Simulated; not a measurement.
**Be on a Cd site in CdTe**

A defect calculation: Be on a Cd site in CdTe, supercell of 16 sites.

The COD entry's cell or inner coordinates are ideal or old and differ from later refinements, so a difference from it is no clean test against experiment.

Method: DFT PBE, scalar-relativistic, plane waves, PAW.

2 further runs of the same task are left out: 2 set aside as unsound or not needed.

### Step 1. Starting point

The structure is cubic, space group F-43m (No. 216). The conventional cell has a = 6.617 Å, b = 6.617 Å, c = 6.617 Å, α = 90.00°, β = 90.00°, γ = 90.00°. Cd (site symmetry -43m) has 4 Te at 2.87 Å as nearest neighbours. Around Te (site symmetry -43m) lie 4 Cd at 2.87 Å.

Coordinates:

```cif
data_structure
_symmetry_space_group_name_H-M 'F-43m'
_symmetry_Int_Tables_number 216
_cell_length_a 6.6174
_cell_length_b 6.6174
_cell_length_c 6.6174
_cell_angle_alpha 90.000
_cell_angle_beta 90.000
_cell_angle_gamma 90.000
_cell_volume 289.77
loop_
_atom_site_label
_atom_site_type_symbol
_atom_site_symmetry_multiplicity
_atom_site_Wyckoff_symbol
_atom_site_fract_x
_atom_site_fract_y
_atom_site_fract_z
_atom_site_occupancy
Cd1 Cd 4 a 0.00000 0.00000 0.00000 1
Te1 Te 4 d 0.25000 0.25000 0.75000 1
```

It is the result of an earlier relaxation at this level (volume 36.22 Å³/atom; gap on the mesh: 0.59 eV).

### Step 2. The perfect supercell

File input.yaml:

```yaml
crystal:
  lattice:
    - [0.0, 6.6173732816, -6.6173732816]
    - [6.6173732816, 6.6173732816, 0.0]
    - [6.6173732816, 0.0, -6.6173732816]
  atoms:
    - { symbol: Cd, position: [0.5, 0.0, 0.5] }
    - { symbol: Cd, position: [0.5, 0.5, 0.5] }
    - { symbol: Cd, position: [0.0, 0.0, 0.5] }
    - { symbol: Cd, position: [0.0, 0.5, 0.5] }
    - { symbol: Cd, position: [0.5, 0.0, 0.0] }
    - { symbol: Cd, position: [0.5, 0.5, 0.0] }
    - { symbol: Cd, position: [0.0, 0.0, 0.0] }
    - { symbol: Cd, position: [0.0, 0.5, 0.0] }
    - { symbol: Te, position: [0.375, 0.375, 0.375] }
    - { symbol: Te, position: [0.375, 0.875, 0.375] }
    - { symbol: Te, position: [0.875, 0.375, 0.375] }
    - { symbol: Te, position: [0.875, 0.875, 0.375] }
    - { symbol: Te, position: [0.375, 0.375, 0.875] }
    - { symbol: Te, position: [0.375, 0.875, 0.875] }
    - { symbol: Te, position: [0.875, 0.375, 0.875] }
    - { symbol: Te, position: [0.875, 0.875, 0.875] }
basis:
  ecutwfc: 420
  xc_grid: 2
kpoints:
  mp_grid: { grid: [3, 3, 3], shift: [0.0, 0.0, 0.0] }
hamiltonian:
  xc: pbe
scf:
  occupations: { method: gaussian, width: 0.01 }
output:
  forces: true
  stress: true
  eigenvalues: true
```

Launch:

```bash
> dft run input.yaml --threads 2 --pin off --max-ram 5120MiB --backend cpu --events-out ev --progress --plain --runs-dir out
```

What it wrote (excerpt; [...] marks lines left out):

```text
Warning: RAYON_NUM_THREADS=2 ignored (pool sized by the plan → 2); use --threads N
[...]
Pseudopotentials: kind: paw
Pseudopotential: Cd, paw, valence charge 20, recommended cutoff 420 eV (normal), Cd.paw
Pseudopotential: Te, paw, valence charge 16, recommended cutoff 420 eV (normal), Te.paw
Functional definition: PBE
[...]
Crystal: 16 atoms, lattice volume = 579.545 Å³
Basis set: ecut = 420 eV, 11311 PW (Γ), exchange–correlation on 128×128×128 points (8 copies of the dense FFT grid, shifted against one another)
Bands: 173, of which v1, the nominal top of the filled ones, is band 144 counted from 1 (143 counted from 0)
Symmetry: 192 space group operations
Space group: F-43m (ITA 216), of the structure as read, at distance tolerance 8.3e-5 Å
k-points: 4 of 27 (time reversal used)
[...]
SCF iter   1: F=—  HF=-121882.672207 eV  |F-HF|=—  |Δ(HF+E_count)|=         —  Δρ=1.38e-3  dr2=2.84e-2  ethr=1.77e-3  ⟨swp⟩=6.0  Hψ=2448  notcnv=0  defer=23
[...]
SCF iter   7: F=-121882.669956 eV  HF=-121882.669956 eV  |F-HF|=4.27e-8  |Δ(HF+E_count)|=   1.49e-6  Δρ=2.71e-6  dr2=3.96e-8  ethr=3.47e-11  ⟨swp⟩=11.2  Hψ=2708  notcnv=0
[...]
SCF converged after 7 iterations
Free energy (F): -121882.669956 eV
[...]
E sigma→0 (E₀):  -121882.669956 eV
Fermi energy:    6.902625 eV
[...]
--- Forces (eV/Å), atoms counted from 1 ---
  atom   1  Cd    -0.00000000    -0.00000000     0.00000000
  atom   2  Cd    -0.00000000    -0.00000000     0.00000000
  atom   3  Cd    -0.00000000    -0.00000000    -0.00000000
  atom   4  Cd    -0.00000000    -0.00000000     0.00000000
  atom   5  Cd    -0.00000000    -0.00000000     0.00000000
  atom   6  Cd    -0.00000000    -0.00000000     0.00000000
  atom   7  Cd    -0.00000000    -0.00000000    -0.00000000
  atom   8  Cd    -0.00000000    -0.00000000    -0.00000000
[...]
--- Stress (GPa, compression-positive) ---
        0.026789       0.000000      -0.000000
        0.000000       0.026789      -0.000000
       -0.000000      -0.000000       0.026789
  P = ⅓ Tr σ = 0.0268 GPa (0.268 kbar)
--- Band table (eV) ---
[...]
```

Run time: 13 s. Hardware: 2 threads of Intel Xeon Platinum 8488C (Sapphire Rapids), shared host; peak memory 1.4 GiB.

The supercell's rows, in vectors of the relaxed cell: 0 -2 2; 0 0 2; -2 0 2.

### Step 3. Making the defect

The atom at (0.500, 0.000, 0.500) of the supercell is replaced. The other atoms start on their ideal sites. Its neighbours are 4 Te at 2.87 Å.

### Step 4. Relaxation at the host's cell

input.yaml, as its differences from that of step 2:

```diff
@@ -6,3 +6,3 @@
   atoms:
-    - { symbol: Cd, position: [0.5, 0.0, 0.5] }
+    - { symbol: Be, position: [0.5, 0.0, 0.5] }
     - { symbol: Cd, position: [0.5, 0.5, 0.5] }
@@ -22,2 +22,10 @@
     - { symbol: Te, position: [0.875, 0.875, 0.875] }
+  host:
+    lattice:
+      - [0.0, 3.3086866408, 3.3086866408]
+      - [3.3086866408, 0.0, 3.3086866408]
+      - [3.3086866408, 3.3086866408, 0.0]
+    atoms:
+      - { symbol: Cd, position: [0.0, 0.0, 0.0] }
+      - { symbol: Te, position: [0.25, 0.25, 0.25] }
 basis:
@@ -33,3 +41,8 @@
   forces: true
-  stress: true
+  stress: false
   eigenvalues: true
+  charged_corrections: { defect_position: [0.5, 0.0, 0.5] }
+relax:
+  adjacent_minimum: "off"
+  f_tol: 0.025
+  max_steps: 45
```

Launch:

```bash
> dft run input.yaml --threads 2 --pin off --max-ram 5120MiB --backend cpu --events-out ev --progress --plain --runs-dir out
```

What it wrote (excerpt; [...] marks lines left out):

```text
Warning: RAYON_NUM_THREADS=2 ignored (pool sized by the plan → 2); use --threads N
[...]
Pseudopotentials: kind: paw
Pseudopotential: Be, paw, valence charge 2, recommended cutoff 420 eV (normal), Be.paw
Pseudopotential: Cd, paw, valence charge 20, recommended cutoff 420 eV (normal), Cd.paw
Pseudopotential: Te, paw, valence charge 16, recommended cutoff 420 eV (normal), Te.paw
Functional definition: PBE
[...]
Crystal: 16 atoms, lattice volume = 579.545 Å³
Basis set: ecut = 420 eV, 11311 PW (Γ), exchange–correlation on 128×128×128 points (8 copies of the dense FFT grid, shifted against one another)
Bands: 162, of which v1, the nominal top of the filled ones, is band 135 counted from 1 (134 counted from 0)
Symmetry: 24 space group operations
Space group: F-43m (ITA 216), of the structure as read, at distance tolerance 8.3e-5 Å
k-points: 4 of 27 (time reversal used)
[...]
relax step   3: F+E_penalty+E_count = -113720.11482998 eV  Δ(F+E_penalty+E_count) = -3.304e-2 eV  max|allowed force component| = 2.011e-2 eV/Å  Δτ_max = 0.0594 Å  (6 SCF iters, dr2 threshold 1.66e-6 eV, accepted)
[...]
relax step   4: F+E_penalty+E_count = -113720.11483019 eV  Δ(F+E_penalty+E_count) = -2.041e-7 eV  max|allowed force component| = 2.010e-2 eV/Å  Δτ_max = 0.0000 Å  (3 SCF iters, accepted)
SCF converged after 3 iterations
Free energy (F): -113720.114830 eV
[...]
E sigma→0 (E₀):  -113720.114830 eV
Fermi energy:    6.372301 eV
[...]
--- Forces (eV/Å), atoms counted from 1 ---
  atom   1  Be    -0.00000000    -0.00000000    -0.00000000
  atom   2  Cd    -0.00000000     0.00000000    -0.02010486
  atom   3  Cd     0.02010486    -0.00000000     0.00000000
  atom   4  Cd    -0.00000000    -0.02010486    -0.00000000
  atom   5  Cd    -0.00000000     0.02010486    -0.00000000
  atom   6  Cd    -0.02010486    -0.00000000     0.00000000
  atom   7  Cd    -0.00000000    -0.00000000     0.02010486
  atom   8  Cd    -0.00000000     0.00000000     0.00000000
[...]
--- Band table (eV) ---
```

### Step 5. The log goes on: Be on a Cd site (a), charge +0, atoms relaxed at the host's cell

The log, continued (excerpt; [...] marks lines left out):

```text
[...]
--- Relaxed structure (4 steps of the walk, 4 accepted, 0 SCFs on fresh bases) ---
  F+E_penalty+E_count = -113720.11483019 eV   max|allowed force component| = 2.010e-2 eV/Å
  atoms:
    - { symbol: Be, position: [0.5, 0.0, 0.5] }
    - { symbol: Cd, position: [0.4982426478590871, 0.5017573521409129, 0.4982426478590871] }
    - { symbol: Cd, position: [0.0017573521409128545, -0.0017573521409128545, 0.4982426478590871] }
    - { symbol: Cd, position: [0.0017573521409128823, 0.5017573521409129, 0.4982426478590871] }
    - { symbol: Cd, position: [0.4982426478590871, -0.0017573521409128545, 0.0017573521409128545] }
    - { symbol: Cd, position: [0.4982426478590871, 0.5017573521409129, 0.0017573521409128823] }
    - { symbol: Cd, position: [0.0017573521409128482, -0.0017573521409128487, 0.0017573521409128487] }
    - { symbol: Cd, position: [-3.89124211386557e-20, 0.5, -3.89124211386557e-20] }
    - { symbol: Te, position: [0.3861867359885603, 0.3414397920343191, 0.3861867359885603] }
    - { symbol: Te, position: [0.3861867359885603, 0.8861867359885602, 0.3861867359885603] }
    - { symbol: Te, position: [0.8752068535976409, 0.37520685359764117, 0.37437943920707667] }
    - { symbol: Te, position: [0.8414397920343193, 0.8861867359885602, 0.38618673598856024] }
    - { symbol: Te, position: [0.37437943920707667, 0.37520685359764117, 0.8752068535976409] }
    - { symbol: Te, position: [0.38618673598856024, 0.8861867359885602, 0.8414397920343193] }
    - { symbol: Te, position: [0.875206853597641, 0.37520685359764105, 0.875206853597641] }
    - { symbol: Te, position: [0.875206853597641, 0.8743794392070766, 0.875206853597641] }
```

Wall time 55 s (2 threads of Intel Xeon Platinum 8488C (Sapphire Rapids), shared host); peak memory 1.4 GiB.

Step by step:

```csv
step,energy from step 1 (eV/cell),largest force component (eV/Å)
1,0.0000,0.6492
2,-0.5734,0.1631
3,-0.6064,0.0201
4,-0.6064,0.0201
```

Step 1 is the start. Step 4 solves the same geometry again.

The largest move, 0.26 Å, is shared by several atoms, Te9 among them.

### Step 6. Formation energy and levels

| charge | E(defect cell) - E(host) (eV) | formation energy (eV) | moment over the host's (μB) | largest move (Å) | neighbours |
| --- | --- | --- | --- | --- | --- |
| 0 | 8162.555 | 0.87 | 0.00 | 0.26 | 4 Te at 2.61 Å |

Atoms are taken from and returned to the elements' standard states: Cd -8254.452 eV, Be -92.765 eV an atom at this level.

### Step 7. Summary of results

```
                                                  quantity           value
                                 formation energy, neutral         0.87 eV
nearest atoms after relaxation, one image of each, neutral  4 Te at 2.61 Å
```

What this shows: Forming the neutral defect takes 0.87 eV with the elements as reservoirs. Spin polarisation was off in the neutral run, so a moment could not show there. A cell of 16 sites leaves finite-size errors of tenths of an eV, or more where the defect fills or empties host bands. A distortion of lower symmetry was not tried. Spin-orbit coupling is left out, which matters for the bands of Te.
